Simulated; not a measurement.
Crystal: SrGe3Pt.

```
CELL_PARAMETERS angstrom
-2.25660 2.25660 5.06081
2.25660 -2.25660 5.06081
2.25660 2.25660 -5.06081
ATOMIC_POSITIONS crystal
Pt 0.64660 0.64660 0.00000
Sr 0.00049 0.00049 0.00000
Ge 0.40158 0.40158 0.00000
Ge 0.75566 0.25566 0.50000
Ge 0.25566 0.75566 0.50000
```

The cell comes from a database or a generator and needn't be the stable form of this composition.

- Program: an electronic-structure code
- Task: single point
- Functional: PBE
- Potentials or basis: built-in PAW
- Cutoff: 420 eV (not typed: the program's choice for these potentials)
- k mesh: 8 × 8 × 8
- Occupations: fermi-dirac, width 0.05 eV
- Spin: no spin polarisation

On this cell: pressure 2.3 GPa; largest force 0.139 eV/Å; band gap on the k mesh none (metal or under the smearing width).

The same run follows on a disturbed copy (atoms moved at random, drawn with an rms of 0.05 Å):

```
Pt Sr Ge
1.0
    -2.25660    2.25660    5.06081
     2.25660   -2.25660    5.06081
     2.25660    2.25660   -5.06081
Pt Sr Ge
1 1 3
Direct
  0.65420 0.64215 0.99290
  0.99242 0.98992 0.98379
  0.39570 0.40013 0.99400
  0.76095 0.24903 0.49294
  0.25867 0.73794 0.49647
```

Problem. What does the disturbed cell give?

Solution. The energy (extrapolated to zero smearing) moves by +10.6 meV/atom; pressure 2.9 GPa; largest force 0.830 eV/Å; band gap on the k mesh none (metal or under the smearing width).

Forces in eV/Å, atoms in the order of the input:
```
Pt   0.036  0.215 -0.801
Sr   0.053  0.083  0.034
Ge  -0.191  0.138  0.235
Ge   0.000 -0.057  0.049
Ge   0.102 -0.379  0.483
```

Stress tensor (GPa, compression positive):
```
 2.53  0.02 -0.07
 0.02  4.27 -0.24
-0.07 -0.24  1.88
```

Of two timed runs behind this (PBE single point; inputs of 5 atoms), the shorter needed 6.5 s of wall time and the longer 26 s, on 2 threads of Intel Xeon Platinum 8581C (Emerald Rapids). Launch command: `dft run input.yaml --threads 2 --pin off --max-ram 5120MiB --backend cpu --events-out ev --progress --plain --runs-dir out`. The hosts were shared, so the times are rough. The program was a development build.
